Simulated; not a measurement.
GeSe: relaxation of cell and atoms with revPBE+D4

GeSe:

```
Se Ge
1.0
    10.79000    0.00000    0.00000
     0.00000    3.82000    0.00000
     0.00000    0.00000    4.38000
Se Ge
4 4
Direct
  0.14800 0.25000 0.50300
  0.64800 0.25000 0.99700
  0.35200 0.75000 0.00300
  0.85200 0.75000 0.49700
  0.87900 0.25000 0.10600
  0.37900 0.25000 0.39400
  0.62100 0.75000 0.60600
  0.12100 0.75000 0.89400
```

```yaml
Program: an electronic-structure code
Task: relaxation of cell and atoms
Functional: revPBE
Dispersion: D4
Potentials_or_basis: built-in PAW
Cutoff: "420 eV (not typed: the program's choice for these potentials)"
k_mesh: 3 × 7 × 6
Occupations: fermi-dirac, width 0.05 eV
Spin: no spin polarisation
```

* Relaxed volume: 21.99 Å³/atom
* Relaxed cell: a = 10.716 Å, b = 3.852 Å, c = 4.263 Å, α = 90.00°, β = 90.00°, γ = 90.00°
* Space group after relaxing (to 0.05 Å): Pnma (No. 62)
* Energy gained by relaxing: 6.1 meV/atom
* Ionic steps: 7
* Pressure after relaxing: 0.0 GPa
* Largest force after relaxing: 0.007 eV/Å
* Band gap on the k mesh: 0.43 eV, indirect (least direct gap 0.77 eV)

Forces in eV/Å, atoms in the order of the input:
```
Se   0.005  0.000 -0.005
Se   0.005  0.000  0.005
Se  -0.005  0.000 -0.005
Se  -0.005  0.000  0.005
Ge  -0.005  0.000 -0.002
Ge  -0.005  0.000  0.002
Ge   0.005  0.000 -0.002
Ge   0.005  0.000  0.002
```

The path:
```csv
step,energy change (eV),largest force (eV/Å),volume (Å³)
1,0.0000,0.2593,180.53
2,-0.0286,0.1641,178.04
3,-0.0476,0.0330,175.11
4,-0.0475,0.0171,176.96
5,-0.0492,0.0169,175.89
6,-0.0494,0.0067,175.92
7,-0.0488,0.0067,175.92
```

Final structure:
```cif
data_structure
_symmetry_space_group_name_H-M 'P 1'
_symmetry_Int_Tables_number 1
_cell_length_a 10.7155
_cell_length_b 3.8516
_cell_length_c 4.2625
_cell_angle_alpha 90.000
_cell_angle_beta 90.000
_cell_angle_gamma 90.000
_cell_volume 175.92
loop_
_atom_site_label
_atom_site_type_symbol
_atom_site_fract_x
_atom_site_fract_y
_atom_site_fract_z
_atom_site_occupancy
Se1 Se 0.14400 0.25000 0.49722 1
Se2 Se 0.64400 0.25000 0.00278 1
Se3 Se 0.35600 0.75000 0.99722 1
Se4 Se 0.85600 0.75000 0.50278 1
Ge1 Ge 0.88085 0.25000 0.10154 1
Ge2 Ge 0.38085 0.25000 0.39846 1
Ge3 Ge 0.61915 0.75000 0.60154 1
Ge4 Ge 0.11915 0.75000 0.89846 1
```

Levels at points of the mesh, in eV from the valence-band top:
```tsv
k point	band 57	band 58	band 59	band 60	band 61	band 62	band 63	band 64
(0.00, 0.00, 0.00)	-1.55	-1.30	-0.94	-0.34	0.43	2.74	2.74	2.77
(0.00, 0.00, -0.50)	-1.03	-1.03	-0.44	-0.44	1.14	1.14	1.68	1.68
```

Wall time 2.1 min on 2 threads of Arm Neoverse V2, on a shared host, peak memory 0.67 GiB.

Caveat: odd divisions of the mesh miss points on the zone boundary, where band edges often lie, so the gap on the mesh can be too wide; the plane-wave basis is chosen anew once the cell has moved, so the energies of steps on either side of that aren't comparable; the PAW data sets come from PBE, with cores solved anew for the run's functional, which leaves a small shift of forces and pressure. A k mesh can miss the band edges.
